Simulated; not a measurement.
# Convergence test, Li3Sb

The calculation used an electronic-structure code, DFT PBEsol, scalar-relativistic, plane waves, PAW.

```
Li Sb
1.0
     0.05245    3.26270    3.22828
     3.22513   -0.00678    3.28752
     3.23227    3.32906   -0.01391
Li Sb
3 1
Direct
  0.51490 0.49083 0.50020
  0.26911 0.25986 0.25070
  0.75026 0.77323 0.70515
  0.02510 0.01221 0.99667
```

- Γ-centred k-mesh: 6×6×6
- occupation rule: Gaussian smearing, 0.02 eV
- spin treatment: unpolarised
- valence charge of the PAW sets: Li 3, Sb 15

The atoms are held and the plane-wave cutoff is swept. Energies are extrapolated to zero smearing and count from the reference run, 600 eV. The cell was strained and its atoms displaced at random, so that forces don't vanish. Spin–orbit coupling is left out. Pressure is positive in compression and holds a correction for the finite cutoff (Pulay stress).

| cutoff (eV) | ΔE (meV/atom) | P (GPa) | largest change of a force component (eV/Å) | gap on mesh (eV) | plane waves at Γ |
| --- | --- | --- | --- | --- | --- |
| 200 | ? | ? | ? | ? | ? |
| 250 | 309 | 0.21 | 0.015 | 0.489 | 609 |
| 300 | ? | ? | ? | ? | ? |
| 350 | 1.68 | 0.06 | 0.000 | 0.508 | 1001 |
| 420 | 0.53 | 0.06 | 0.000 | 0.509 | 1361 |
| 600 | 0.00 | 0.06 | 0.000 | 0.509 | 2287 |

Problem. Fill in the withheld rows.

Solution. The withheld rows:

```
cutoff (eV)  ΔE (meV/atom) P (GPa) largest change of a force component (eV/Å) gap on mesh (eV) plane waves at Γ
        200           2726     0.00                                       0.053             0.467               441
        300           26.2     0.06                                       0.001             0.507               827
```

Timing: 6 timed runs behind this (PBEsol single point; inputs of 4 atoms) took 1.3 to 4.4 s of wall time each (median 2.1 s), on 2 threads (processor not recorded). The program was a development build.
